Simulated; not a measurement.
Theory: DFT PBE+D3(BJ), scalar-relativistic, plane waves, PAW. All cells share a 420 eV cutoff and Γ-centred k meshes spaced at most about 0.3 Å⁻¹ (2π included). No spin polarisation.

These are static total energies at zero pressure.

Two relaxed structures of ZnH₂O₂:

1. Space group P-3m1 (No. 164), trigonal, a = 3.219 Å, c = 4.547 Å. Zn has 6 O at 2.13 Å; around H lies 1 O at 0.97 Å; O has 1 H at 0.97 Å and 3 Zn at 2.13 Å.

2. Space group R-3m (No. 166), trigonal, a = 3.206 Å, c = 14.345 Å. Zn has 6 O at 2.12 Å; H is surrounded by 1 O at 0.97 Å; around O lie 1 H at 0.97 Å and 3 Zn at 2.12 Å.

Question: Which is lower in energy, and by how much?

Answer: Cell 1 is lower, by 13 meV/atom. Cell 1 has space group P-3m1 (No. 164), 8.2 Å³/atom and a gap of 2.48 eV on its mesh; cell 2 has space group R-3m (No. 166), 8.5 Å³/atom and a gap of 2.36 eV. Origin: cell 1, reached from a Materials Project cell; cell 2, invented. Shaken at random and relaxed again, cell 2 came back. The lowest form computed isn't among them: it has space group P2_12_12_1 (No. 19), 10.5 Å³/atom, is reached from a Materials Project cell and lies 53 meV/atom below the best shown. Checks on cell 2: no imaginary mode at Γ (other wave vectors untested).

Kohn–Sham gaps at this level usually fall short of measured ones. With hydrogen, zero-point motion can shift such differences by 10 meV/atom or more. Some candidate types were left out of the draw beforehand, so a known form may be missing.
